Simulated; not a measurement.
**EuH3Pd with kpoints.mp_grid.shift, scf.occupations.method, scf.occupations.width, scf.eigensolver.kind, basis.precision changed**

Level of theory: PBE, collinear spin, scalar-relativistic; plane waves to 420 eV (PAW set soft_2), k-mesh 8×8×8. These are the settings of the reference run.

Cell:

```
Eu H Pd
1.0
     3.80556    0.00000    0.00000
     0.00000    3.80556    0.00000
     0.00000    0.00000    3.80556
Eu H Pd
1 3 1
Direct
  0.50000 0.50000 0.50000
  0.50000 0.00000 0.00000
  0.00000 0.50000 0.00000
  0.00000 0.00000 0.50000
  0.00000 0.00000 0.00000
```

The reference run of this cell is solved again as a single point with these keys changed:

| key | reference run | changed run |
| --- | --- | --- |
| kpoints.mp_grid.shift | not typed | [0.5, 0.5, 0.5] |
| scf.occupations.method | gaussian | cold |
| scf.occupations.width | 0.05 | 0.01 |
| scf.eigensolver.kind | not typed | davidson |
| basis.precision | not typed | f64 |

Problem. How far do the results move?

Solution. 

| quantity | reference run | changed run |
| --- | --- | --- |
| energy, changed less reference (meV an atom) | 0 | 0.5 |
| pressure (GPa) | 0.0 | -0.1 |
| largest force (eV/Å) | 0.00 | 0.00 |
| gap on the mesh (eV) | 0.00 | 0.00 |
| moment of the cell (μB) | 6.79 | 7.06 |

The energy moves by 0.5 meV an atom (0.00 eV for the cell); most telling is the moment of the cell, from 6.79 to 7.06. It took 17 iterations.

Caveats: the reference run: 4f shell without a U, which puts 4f levels too near the Fermi level; the reference run: open f or d shells may hold a state above the lowest; a single point, atoms not relaxed again.

Time and hardware: of two timed runs behind this (inputs of 5 atoms), the shorter took 1.4 s of wall time and the longer 5.1 s, on 8 threads of Arm Neoverse V2. For example: PBE cell relaxation, 5.1 s. Launch command: `dft run input.yaml --threads 8 --pin off --max-ram 14336MiB --backend cpu --events-out ev --progress --plain --runs-dir out`. The hosts were shared with other jobs. The program was a development build.
